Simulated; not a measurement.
TiPd: the effect of functional

Crystal: TiPd.

```
Pd Ti
1.0
     3.11508    0.00000    0.00000
     0.00000    3.11508    0.00000
     0.00000    0.00000    3.11508
Pd Ti
1 1
Cartesian
  0.0000 0.0000 0.0000
  1.5575 1.5575 1.5575
```

The cell isn't the ideal one: volume scaled by 0.94.

Alike in all runs:

```yaml
Program: an electronic-structure code
Task: single point
Potentials_or_basis: built-in PAW
k_mesh: 8 × 8 × 8
Occupations: fermi-dirac, width 0.05 eV
Spin: no spin polarisation
```

| functional | cutoff | pressure (GPa) |
| --- | --- | --- |
| LDA | 420 eV (not typed: the program's choice for these potentials) | ? |
| PBEsol | 420 eV (not typed: the program's choice for these potentials) | 3.1 |
| r2SCAN | 500 eV (not typed: the program's choice for these potentials) | 7.1 |

Problem. What does the run with functional LDA give?

Solution. Pressure -2.1 GPa.

Caveats: the PAW data sets come from PBE, with cores solved anew for the run's functional, which leaves a small shift of forces and pressure.

Wall-clock times with 2 atoms in the input: LDA single point, 3.7 s; PBEsol single point, 4 s; r2SCAN single point, 5.8 s. They ran on 2 threads of Intel Xeon at 2.5 GHz (Skylake/Cascade Lake). The times give a sense of scale, and aren't a controlled comparison. The hosts were shared with other jobs. The program was a development build.
